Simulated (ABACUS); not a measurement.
# CeO2 (Fm-3m) in ABACUS: single point with SOGGA

Aim: the single point of CeO2 with SOGGA.

Program: ABACUS 3.10.1. These are calculated values, not measurements. Logs are shortened: lines on timing, memory, paths and dates and some standing lists are left out, and cuts for length are marked.

**Experimental background.**

“Strengths of covalent bonds in LnO2 determined from O K-edge XANES spectra using a Hubbard model”, 2023, pmc:10646950 quotes, for a bulk crystal of CeO2: band gap 3.23 ± 0.05 eV (optical).

The results are compared with them further down.

## 1. The crystal as given

Symmetry: Fm-3m, No. 225, cubic system. Conventional cell: a = 5.407 Å, b = 5.407 Å, c = 5.407 Å, α = 90.00°, β = 90.00°, γ = 90.00°. Around Ce (site symmetry m-3m) lie 8 O at 2.34 Å. O (site symmetry -43m) is surrounded by 4 Ce at 2.34 Å.

## 2. Single point, SOGGA

Input file run_abacus.py:

```python
"""ABACUS run from a structure file: ASE reads it, the script writes STRU, KPT and INPUT."""
import re
import subprocess
from ase.io import read
from ase.units import Bohr

atoms = read("CeO2.cif")
atoms = atoms[(-atoms.numbers).argsort(kind="stable")]  # ABACUS lists atoms element by element
pseudo = {'Ce': 'Ce.upf', 'O': 'O.upf'}
orbital = {}
magmoms = None
kmesh = [6, 6, 6]
params = {
    'suffix': 'CeO2',
    'calculation': 'scf',
    'basis_type': 'pw',
    'pseudo_dir': './',
    'symmetry': 1,
    'dft_functional': 'GGA_X_SOGGA+GGA_C_PBE',
    'ecutwfc': 84,
    'pseudo_rcut': 10,
    'nspin': 1,
    'nbands': 22,
    'ks_solver': 'dav',
    'smearing_method': 'fd',
    'smearing_sigma': 0.00367493,
    'scf_thr': 1e-08,
    'scf_nmax': 100,
    'mixing_type': 'broyden',
    'mixing_beta': 0.7,
    'cal_force': 1,
    'cal_stress': 1,
    'out_chg': 1,
    'kpar': 4,
}

symbols = atoms.get_chemical_symbols()
elements = list(dict.fromkeys(symbols))
lines = ["ATOMIC_SPECIES"] + [f"{e} {atoms.get_masses()[symbols.index(e)]:.4f} {pseudo[e]}" for e in elements]
if orbital:
    lines += ["", "NUMERICAL_ORBITAL"] + [orbital[e] for e in elements]
lines += ["", "LATTICE_CONSTANT", f"{1 / Bohr:.10f}", "", "LATTICE_VECTORS"]
lines += [" ".join(f"{x:.10f}" for x in v) for v in atoms.cell]
lines += ["", "ATOMIC_POSITIONS", "Direct"]
for e in elements:
    lines += ["", e, "0.0", str(symbols.count(e))]
    for i, p in enumerate(atoms.get_scaled_positions(wrap=False)):
        if symbols[i] == e:
            mag = "" if magmoms is None else " mag " + " ".join(str(x) for x in (magmoms[i] if isinstance(magmoms[i], list) else [magmoms[i]]))
            lines.append(" ".join(f"{x:.10f}" for x in p) + " 1 1 1" + mag)
open("STRU", "w").write("\n".join(lines) + "\n")
open("KPT", "w").write("K_POINTS\n0\nGamma\n%d %d %d 0 0 0\n" % tuple(kmesh))
open("INPUT", "w").write("INPUT_PARAMETERS\n" + "".join(f"{k:<20s}{v}\n" for k, v in params.items()))

done = subprocess.run(['mpirun', '-np', '4', 'abacus'])
if done.returncode:
    raise SystemExit(done.returncode)
log = open("OUT.CeO2/running_scf.log").read()
print("final energy (eV):", re.findall(r"FINAL_ETOT_IS (\S+)", log))
```

Input file CeO2.cif:

```cif
data_CeO2
_cell_length_a 3.82353850
_cell_length_b 3.82353850
_cell_length_c 3.82353850
_cell_angle_alpha 60.00000000
_cell_angle_beta 60.00000000
_cell_angle_gamma 60.00000000
_space_group_name_H-M_alt 'P1'
_space_group_name_Hall 'P 1'
_space_group_IT_number 1
loop_
_space_group_symop_operation_xyz
'x,y,z'
loop_
_atom_site_label
_atom_site_type_symbol
_atom_site_symmetry_multiplicity
_atom_site_Wyckoff_symbol
_atom_site_fract_x
_atom_site_fract_y
_atom_site_fract_z
_atom_site_occupancy
Ce1 Ce 1 a 0.0000000000 0.0000000000 0.0000000000 1
O1 O 1 a 0.7500000000 0.7500000000 0.7500000000 1
O2 O 1 a 0.2500000000 0.2500000000 0.2500000000 1
```

Potentials or basis: PseudoDojo NC SR 0.4.1 PBE standard, lanthanides 3+ (f in core), plane waves.

Command:

```
$ OMP_NUM_THREADS=1 python run_abacus.py > log
```

running log:

```text
ABACUS v3.10.1

               Atomic-orbital Based Ab-initio Computation at UStc

 ------------------------------------------------------------------------------------

 READING GENERAL INFORMATION
                           global_out_dir = OUT.CeO2/
                           global_in_card = INPUT
                               pseudo_dir = ./
                              orbital_dir =
                                    DSIZE = 4
                                    GSIZE = 1

 READING UNITCELL INFORMATION
                                    ntype = 2
                  lattice constant (Bohr) = 1.88973
              lattice constant (Angstrom) = 1

 READING ATOM TYPE 1
                               atom label = Ce
                      L=0, number of zeta = 1
                      L=1, number of zeta = 1
                      L=2, number of zeta = 1
             number of atom for this type = 1

 READING ATOM TYPE 2
                               atom label = O
                      L=0, number of zeta = 1
                      L=1, number of zeta = 1
                      L=2, number of zeta = 1
             number of atom for this type = 2

                        TOTAL ATOM NUMBER = 3
DIRECT COORDINATES
    atom                   x                   y                   z     mag                  vx                  vy                  vz
taud_Ce1            0.0000000000        0.0000000000        0.0000000000  0.0000        0.0000000000        0.0000000000        0.0000000000
taud_O1            0.7500000000        0.7500000000        0.7500000000  0.0000        0.0000000000        0.0000000000        0.0000000000
taud_O2            0.2500000000        0.2500000000        0.2500000000  0.0000        0.0000000000        0.0000000000        0.0000000000

                          Volume (Bohr^3) = 266.734
                             Volume (A^3) = 39.5258

 Lattice vectors: (Cartesian coordinate: in unit of a_0)
             +3.82354                  +0                  +0
             +1.91177            +3.31128                  +0
             +1.91177            +1.10376            +3.12191
 Reciprocal vectors: (Cartesian coordinate: in unit of 2 pi/a_0)
            +0.261538           -0.150999           -0.106772
                   -0           +0.301998           -0.106772
                   +0                  -0           +0.320317
 The esolver type has been set to : ksdft_pw

                PAO radial cut off (Bohr) = 10

 Read in pseudopotential file is Ce.upf
                     pseudopotential type = NC
          exchange-correlation functional = PBE
                 nonlocal core correction = 1
                        valence electrons = 11
                                     lmax = 3
                           number of zeta = 4
                     number of projectors = 7
                           L of projector = 0
                           L of projector = 0
                           L of projector = 1
                           L of projector = 1
                           L of projector = 2
                           L of projector = 2
                           L of projector = 3
 XC functional updated to : GGA_X_SOGGA+GGA_C_PBE
          exchange-correlation functional = GGA_X_SOGGA+GGA_C_PBE
                PAO radial cut off (Bohr) = 10

 Read in pseudopotential file is O.upf
                     pseudopotential type = NC
          exchange-correlation functional = PBE
                 nonlocal core correction = 1
                        valence electrons = 6
                                     lmax = 2
                           number of zeta = 2
                     number of projectors = 5
                           L of projector = 0
                           L of projector = 0
                           L of projector = 1
                           L of projector = 1
                           L of projector = 2
 XC functional updated to : GGA_X_SOGGA+GGA_C_PBE
          exchange-correlation functional = GGA_X_SOGGA+GGA_C_PBE
     initial pseudo atomic orbital number = 18

 SETUP THE ELECTRONS NUMBER
            electron number of element Ce = 11
      total electron number of element Ce = 11
             electron number of element O = 6
       total electron number of element O = 12
            AUTOSET number of electrons:  = 23
                           occupied bands = 12
                                   NBANDS = 22
                                   NLOCAL = 27

%%%%%%%%%%%%%%%%%%%%%%%%%%%%%%%%%%%%%%%%%%%%%%%%%%%%%%%%%%%%%%%%%%%%%%%%%%%%%%%%%%%%%%%%%%%%%%%%%%%%%%%%%%
 Warning: the number of valence electrons in pseudopotential > 4 for Ce: [Xe] 4f1 5d1 6s2
 Pseudopotentials with additional electrons can yield (more) accurate outcomes, but may be less efficient.
 If you're confident that your chosen pseudopotential is appropriate, you can safely ignore this warning.
%%%%%%%%%%%%%%%%%%%%%%%%%%%%%%%%%%%%%%%%%%%%%%%%%%%%%%%%%%%%%%%%%%%%%%%%%%%%%%%%%%%%%%%%%%%%%%%%%%%%%%%%%%

 SETUP THE PLANE WAVE BASIS
 energy cutoff for charge/potential (unit:Ry) = 336
            fft grid for charge/potential = [ 45, 45, 45 ]
                        fft grid division = [ 1, 1, 1 ]
        big fft grid for charge/potential = [ 45, 45, 45 ]
                                     nbxx = 91125
                                     nrxx = 91125

[... 46 lines left out ...]
                              POINT GROUP = O_h
               POINT GROUP IN SPACE GROUP = O_h

 SETUP K-POINTS
                                    nspin = 1
                   Input type of k points = Monkhorst-Pack(Gamma)
                                   nkstot = 216
                       right hand lattice = 1
(for reciprocal lattice: )
                             BRAVAIS TYPE = 2
                     BRAVAIS LATTICE NAME = 02. Cubic I (body-centered)
                                    ibrav = 2
                       right hand lattice = 1
(for k-lattice: )
                             BRAVAIS TYPE = 2
                     BRAVAIS LATTICE NAME = 02. Cubic I (body-centered)
                                    ibrav = 2
                       right hand lattice = 1
                        ROTATION MATRICES = 48
                               nkstot_ibz = 16
K-POINTS REDUCTION ACCORDING TO SYMMETRY
     IBZ    DIRECT_X    DIRECT_Y    DIRECT_Z  WEIGHT  ibz2bz
       1  0.00000000  0.00000000  0.00000000  0.0046       0
       2  0.16666667  0.16666667  0.16666667  0.0370       1
       3  0.33333333  0.33333333  0.33333333  0.0370       2
       4  0.50000000  0.50000000  0.50000000  0.0185       3
       5  0.16666667  0.16666667  0.00000000  0.0278       7
       6  0.33333333  0.33333333  0.16666667  0.1111       8
[... 8 lines left out ...]
      15  0.50000000  0.33333333 -0.33333333  0.1111      52
      16  0.50000000  0.33333333 -0.16666667  0.0556      58

                               nkstot now = 16
[... K-POINTS DIRECT COORDINATES: 16 rows ...]

           k-point number in this process = 4
       minimum distributed K point number = 4
[... stars of the k points ...]

[... K-POINTS CARTESIAN COORDINATES: 4 rows ...]

[... K-POINTS DIRECT COORDINATES: 4 rows ...]

 SETUP PLANE WAVES FOR WAVE FUNCTIONS
     energy cutoff for wavefunc (unit:Ry) = 84
              fft grid for wave functions = [ 45, 45, 45 ]
                    number of plane waves = 4111
                         number of sticks = 349

 PARALLEL PW FOR WAVE FUNCTIONS
     PROC   COLUMNS(POT)             PW
        1            349           4111
 --------------- sum -------------------
        1            349           4111

 SETUP NONLOCAL PSEUDOPOTENTIALS IN PLANE WAVE BASIS
 Ce non-local projectors:
 projector 1 L=0
 projector 2 L=0
 projector 3 L=1
 projector 4 L=1
 projector 5 L=2
 projector 6 L=2
 projector 7 L=3
 O non-local projectors:
 projector 1 L=0
 projector 2 L=0
 projector 3 L=1
 projector 4 L=1
 projector 5 L=2
      TOTAL NUMBER OF NONLOCAL PROJECTORS = 51

 Init Non-Local PseudoPotential table :
 Init Non-Local-Pseudopotential done.

                                     npwx = 3494

 Make real space PAO into reciprocal space.
       max mesh points in Pseudopotential = 1001
     dq(describe PAO in reciprocal space) = 0.01
                                    max q = 1104

 number of pseudo atomic orbitals for Ce is 4
WARNING: norm of atomic wavefunction # 3 of atomic type Ce is 0.999626, renormalized
WARNING: norm of atomic wavefunction # 4 of atomic type Ce is 0.998218, renormalized

 number of pseudo atomic orbitals for O is 2

 -------------------------------------------
 SELF-CONSISTENT
 -------------------------------------------
                                 init_chg = atomic

 PW ALGORITHM --------------- ION=   1  ELEC=   1--------------------------------

 Density error is 0.476102218111
                          Error Threshold = 0.01
----------------------------------------------------------
     Energy           Rydberg                 eV
----------------------------------------------------------
 E_KohnSham     -136.9942246392      -1863.9020481845
 E_Harris       -133.2765667404      -1813.3207175465
 E_Fermi        0.6098966831         8.2980700813
----------------------------------------------------------
[... 75 lines left out ...]
 Density error is 1.07517171162e-09
                          Error Threshold = 9.01350947088e-11
----------------------------------------------------------
     Energy           Rydberg                 eV
----------------------------------------------------------
 E_KohnSham     -137.1829497283      -1866.4697847524
 E_KS(sigma->0) -137.1815896448      -1866.4512798670
 E_Harris       -137.1828927537      -1866.4690095727
 E_band         1.1375349475         15.4769569604
 E_one_elec     -11.5081977099       -156.5770625649
 E_Hartree      21.9435984760        298.5579738974
 E_xc           -32.6211210306       -443.8331211638
 E_Ewald        -114.9945092968      -1564.5805651501
 E_entropy(-TS) -0.0027201670        -0.0370097710
 E_descf        0.0000000000         0.0000000000
 E_exx          0.0000000000         0.0000000000
 E_Fermi        0.7730856437         10.5183697964
----------------------------------------------------------

 charge density convergence is achieved
 final etot is -1866.4697848 eV
 EFERMI = 10.518369796 eV

 STATE ENERGY(eV) AND OCCUPATIONS    NSPIN == 1
 1/4 kpoint (Cartesian) = 0.0000 0.0000 0.0000 (3479 pws)
       1       -20.5583     0.00925926
       2       -5.77382     0.00925926
       3       -4.77909     0.00925926
       4       -3.00667     0.00925926
       5       -3.00667     0.00925926
       6       -3.00667     0.00925926
[... 86 lines left out ...]
      21        29.7543        0.00000
      22        32.3004        0.00000

------------------------------------------------------------------------------------------
 TOTAL-FORCE (eV/Angstrom)
------------------------------------------------------------------------------------------
                       Ce1         0.0000000000         0.0000000000         0.0000000000
                        O1         0.0000000000         0.0000000000         0.0000000000
                        O2         0.0000000000         0.0000000000         0.0000000000
------------------------------------------------------------------------------------------

----------------------------------------------------------------
 TOTAL-STRESS (KBAR)
----------------------------------------------------------------
       299.9325439654         0.0000000000        -0.0000000000
         0.0000000000       299.9325439741        -0.0000000000
        -0.0000000000        -0.0000000000       299.9325439645
----------------------------------------------------------------
 TOTAL-PRESSURE: 299.932544 KBAR

 --------------------------------------------
 !FINAL_ETOT_IS -1866.4697847524312238 eV
 --------------------------------------------
```

Run time: 10 s. Hardware: 4 MPI ranks of AMD EPYC 7R43 (Zen 3), shared host; peak memory 0.4 GiB.

Results:

- Free energy: -1866.4698 eV
- Band gap on the k mesh: none (metal or under the smearing width)

Caveat: the 4f electrons are frozen in the core as for a trivalent ion, so they carry no moment and show no levels; an odd number of electrons without spin polarisation forces a metal; a magnetic or distorted state may lie lower; the run has no spin polarisation. The run has no spin-orbit coupling, so splittings on Ce are missing.

## 3. Against experiment

Step 2. Against the measured gap of CeO2, 3.23 eV (optical; quoted in “Strengths of covalent bonds in LnO2 determined from O K-edge XANES spectra using a Hubbard model”, 2023, pmc:10646950), the calculated 0.00 eV is off by -3.23 eV. So large a miss can be the level of theory's own, or it may mean another phase, state or a wrong row. 3 values of this kind are on record (3.23 to 3.27 eV); this one was drawn at random among those near their median, those with a stated uncertainty first. Spin-orbit coupling on Ce is left out. The value is that of SOGGA on a finite k mesh, which can miss the band edges, without temperature or zero-point motion.
